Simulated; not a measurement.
**Compressing Ag3Sn: a fit and a missing row**

Ag3Sn, Pmmn, a = 4.888 Å, b = 6.042 Å, c = 5.261 Å. The structure is a COD entry; whether it is the stable form wasn't checked. The program: PBE, PAW, 420 eV, Γ-centred 8×6×8 mesh on 8 atoms, Gaussian smearing 0.10 eV; no spin polarisation. Shape and atoms are relaxed at each volume; pressure is positive in compression.

| V (Å³/atom) | P (GPa) |
| --- | --- |
| 17.091 | ? |
| 17.674 | 9.63 |
| 18.257 | 5.74 |
| 18.839 | 2.57 |
| 19.422 | -0.01 |
| 20.005 | -2.14 |
| 20.587 | -3.88 |
| 21.364 | -5.67 |

Task: Take V0 = 19.422 Å³/atom, count pressures from its P0 = -0.01 GPa, fit the third-order Birch–Murnaghan form to the other rows, and predict the missing pressure.

Result: With the Eulerian strain f = ½[(V0/V)^(2/3) − 1] and y = (P − P0)/[3f(1 + 2f)^(5/2)], the form is the line y = B0 + 1.5 B0 (B0′ − 4) f. Rows (f, y): 0.03245, 84.6; 0.02105, 82.1; 0.01026, 79.7; -0.00976, 76.4; -0.01905, 74.6; -0.03078, 71.8. Means f = 0.0006950, y = 78.200; Σ(Δf)² = 0.003004, ΣΔfΔy = 0.5883; the slope is their ratio. y = 78.06 + 195.8 f GPa, so B0 = 78.1 GPa and B0′ = 4 + 2 × (195.8)/(3 × 78.06) = 5.67. At V = 17.091, f = 0.04449, y = 86.77 and P = 14.32 GPa. The run gave 14.38 GPa, so the fit is 0.06 GPa too low, a small miss on the scale of the series.

Wall time of the runs with 8 atoms in the input, where recorded: PBE fixed-volume relaxation (7 runs), 36 to 51 s each on 2 threads of AMD EPYC 9R45 (Zen 5); PBE cell relaxation, 11 min on 2 threads of Intel Xeon at 2.5 GHz (Skylake/Cascade Lake). Each time covers all that its run computed. The hosts were shared, and the program was a development build.
